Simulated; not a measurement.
A 3-atom cell of BaF₂ started from a crystallographic database, relaxed with r2SCAN in a PAW code. Space group Fm-3m (No. 225), cubic; conventional cell a = 6.194 Å, 19.81 Å³ an atom. Around Ba lie 8 F at 2.68 Å; around F lie 4 Ba at 2.68 Å.

The axes x, y and z are those of this cell:
```yaml
crystal:
  lattice:
    - [0.00000, 3.09716, 3.09716]
    - [3.09716, 0.00000, 3.09716]
    - [3.09716, 3.09716, 0.00000]
  atoms:
    - { symbol: Ba, position: [0.00000, 0.00000, 0.00000] }
    - { symbol: F, position: [0.25000, 0.25000, 0.25000] }
    - { symbol: F, position: [0.75000, 0.75000, 0.75000] }
```

Unstrained: With PBE the valence top lies at Γ–K (0.61 of the way from Γ) and the conduction bottom at Γ, 6.840 eV higher; the smallest vertical gap, at Γ, is 6.940 eV. The r2SCAN gap is indirect, 7.412 eV (Γ–K (0.61 of the way from Γ) to Γ), below the direct gap of 7.516 eV at Γ. The HSE06 gap is indirect, 8.765 eV (Γ–K (0.61 of the way from Γ) to Γ), below the direct gap of 8.876 eV at Γ. Meshes: PBE 8×8×8, r2SCAN 8×8×8, HSE06 6×6×6. Strains are changes of length per length, and xy shears are angles. After each strain the atoms were relaxed again with r2SCAN within the symmetry that the strain leaves, so tilts or polar shifts that break it weren't tested; points keep the names that they have in the unstrained zone. No spin polarisation and no zero-point or thermal motion.

(1) Apply uniaxial +0.32 % along y, other directions held. How far does the gap move, against the unstrained cell?

(2) Apply xy shear, engineering strain (angle) -0.81 %. How far does the gap move, against the unstrained cell?

(3) Estimate what isotropic +3.54 % on every length does to the gap.

(4) Apply biaxial -5.62 % in x and y, z held. How far does the gap move, against the unstrained cell?

(5) Order the strained cells by their HSE06 gap, smallest first.
A. biaxial -5.62 % in x and y, z held
B. uniaxial +0.32 % along y, other directions held
C. isotropic +3.54 % on every length
D. xy shear, engineering strain (angle) -0.81 %

Answers

(1) PBE: the gap goes from 6.840 to 6.824 eV (-0.016 eV). r2SCAN: the gap goes from 7.412 to 7.397 eV (-0.015 eV). HSE06: the gap goes from 8.765 to 8.749 eV (-0.016 eV). The r2SCAN energy rises by 0.1 meV an atom.

(2) PBE: the gap goes from 6.840 to 6.838 eV (-0.002 eV). r2SCAN: the gap goes from 7.412 to 7.410 eV (-0.002 eV). HSE06: the gap goes from 8.765 to 8.762 eV (-0.003 eV). The r2SCAN energy rises by 0.1 meV an atom.

(3) PBE: the gap goes from 6.840 to 6.374 eV (-0.466 eV); the edges go from Γ–K (0.61) → Γ to Γ–K (0.58) → Γ. r2SCAN: the gap goes from 7.412 to 6.967 eV (-0.445 eV); the edges go from Γ–K (0.61) → Γ to Γ–K (0.58) → Γ. HSE06: the gap goes from 8.765 to 8.284 eV (-0.481 eV); the edges go from Γ–K (0.61) → Γ to Γ–K (0.58) → Γ. The r2SCAN energy rises by 37.3 meV an atom.

(4) PBE: the gap goes from 6.840 to 7.264 eV (+0.424 eV); the edges go from Γ–K (0.61) → Γ to (-0.104, 0.177, -0.281) → Γ. r2SCAN: the gap goes from 7.412 to 7.809 eV (+0.397 eV); the edges go from Γ–K (0.61) → Γ to (-0.104, 0.177, -0.281) → Γ. HSE06: the gap goes from 8.765 to 9.195 eV (+0.430 eV); the edges go from Γ–K (0.61) → Γ to (-0.104, 0.177, -0.281) → Γ. The r2SCAN energy rises by 61.8 meV an atom.

(5) C (8.28 eV), B (8.75 eV), D (8.76 eV), A (9.19 eV).

Spin-orbit coupling is left out.

Where an edge lies off the special points, it is a point of the mesh or the k point where a search put PBE's edge or least direct gap, reused for the other functionals, whose own edges may lie a little apart.

Coordinates of k points refer to the reciprocal vectors of the primitive cell of the runs.

The meshes of the hybrids are coarse, so their gaps aren't converged to the digits shown.

Wall-clock times with 3 atoms in the input: PBE single point (5 runs), 0.65 to 1.4 s each; r2SCAN single point (5 runs), 1.5 to 3.8 s each; HSE06 single point (5 runs), 29 to 41 s each. They ran on 4 threads of Arm Neoverse V2. Launch command: `dft run input.yaml --threads 4 --pin off --max-ram 5529MiB --backend cpu --events-out ev --progress --plain --runs-dir out`. Each time covers all that its run computed. The hosts were shared, and the program was a development build.
